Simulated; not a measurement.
# BIr: where the heat goes in a short trajectory

The calculation used DFT PBEsol, scalar-relativistic, plane waves, PAW. Settings: plane waves to 420 eV, k-mesh 2×2×2 (shifted by 0.5, 0.5, 0.5 steps), Fermi–Dirac smearing 0.069 eV. The mesh is coarse. Spin–orbit coupling is left out, which can shift energies with elements as heavy as these. No spin polarisation.

18 atoms start on the lattice sites below (V = 198.9 Å³, 1.02 times the source cell's; static pressure -11.79 GPa, largest force component 0.04 eV/Å) with velocities drawn for 800 K; constant energy, fixed cell, 51 steps of 3 fs.

```
CELL_PARAMETERS angstrom
4.59338 2.65199 -2.72087
0.00000 -5.30398 -2.72087
-4.59338 2.65199 -2.72087
ATOMIC_POSITIONS crystal
B 0.94444 0.27778 0.27778
B 0.94444 0.94444 0.61111
B 0.27778 0.27778 0.94444
B 0.61111 0.27778 0.61111
B 0.27778 0.94444 0.27778
B 0.94444 0.61111 0.94444
B 0.27778 0.61111 0.61111
B 0.61111 0.94444 0.94444
B 0.61111 0.61111 0.27778
Ir 0.33333 0.66667 0.00000
Ir 0.33333 0.33333 0.33333
Ir 0.66667 0.66667 0.66667
Ir 0.00000 0.66667 0.33333
Ir 0.66667 0.33333 0.00000
Ir 0.33333 0.00000 0.66667
Ir 0.66667 0.00000 0.33333
Ir 0.00000 0.33333 0.66667
Ir 0.00000 0.00000 0.00000
```

```csv
t (fs),T (K),kinetic energy (meV/atom),potential energy over the first frame (meV/atom),P with the kinetic part (GPa)
0.0,800,97.7,0.0,-10.79
9.0,528,64.5,33.8,-9.15
18.0,245,29.9,68.8,-7.41
27.0,408,49.8,48.4,-8.45
36.0,563,68.7,29.2,-9.68
45.0,343,41.9,56.3,-8.48
54.0,153,18.7,80.0,-7.24
63.0,382,46.6,51.4,-8.43
72.0,462,56.4,41.6,-9.09
81.0,316,38.5,59.8,-8.35
90.0,259,31.6,66.8,-8.13
99.0,418,51.0,47.2,-9.10
108.0,473,57.7,40.3,-9.46
117.0,320,39.1,59.3,-8.49
126.0,320,39.1,59.2,-8.13
135.0,468,57.1,41.0,-8.72
144.0,496,60.6,37.6,-9.07
153.0,479,58.5,39.8,-9.11
```

T counts 3N − 3 degrees of freedom. Means over every step of the second half, not only the rows shown: T = 392 K, kinetic energy 47.8 meV/atom, potential energy 50.4 meV/atom, P = -8.72 GPa.

Task: Does the potential energy follow equipartition for harmonic vibrations?

Result: In a harmonic crystal each vibration holds as much potential as kinetic energy on average, here 47.8 meV/atom. The run has 50.4, a ratio of 1.05. That is near one, as for a crystal vibrating about its sites. At constant energy a start from the lattice sites hands about half of the kinetic energy to the potential, so T should settle near 400 K. The time step adds a little: a Verlet scheme lowers a mode's mean kinetic energy against its potential energy by the factor 1 − (ωΔt)²/4. So short a run gives a rough mean. Electronic entropy is part of the potential energy at this smearing.

Task: Split the rise of pressure into the kinetic part and the rest. Can a thermal Grüneisen parameter be estimated?

Result: The program counts the kinetic part as N k_B T/V = 0.49 GPa. The pressure lies 3.08 GPa over the static one in all, so the forces add 2.59 GPa. For a harmonic mode with ω ∝ V^(−γ) and an amplitude that scales with the cell, the forces add (2γ − 2/3)U/V, which needs no equipartition; when U equals the kinetic energy K, this and the kinetic part 2K/(3V) sum to the Mie–Grüneisen γE_th/V. With U = N × 50.4 meV, γ = 1/3 + V ΔP_forces/(2U) = 2.10, for harmonic vibrations a mean over the modes weighted by their potential energy, for uniform scaling of the cell (in a layered or otherwise anisotropic crystal this differs from γ under hydrostatic pressure). Most solids fall between 1 and 3, and tetrahedral, framework and layered ones often lower; anharmonic motion and pressure swings in a cell of 18 atoms make this value uncertain by tenths or more.

Cost: 1 run of about 12 core-minutes (earlier runs that led there not counted), on Arm Neoverse N1 (shared hosts).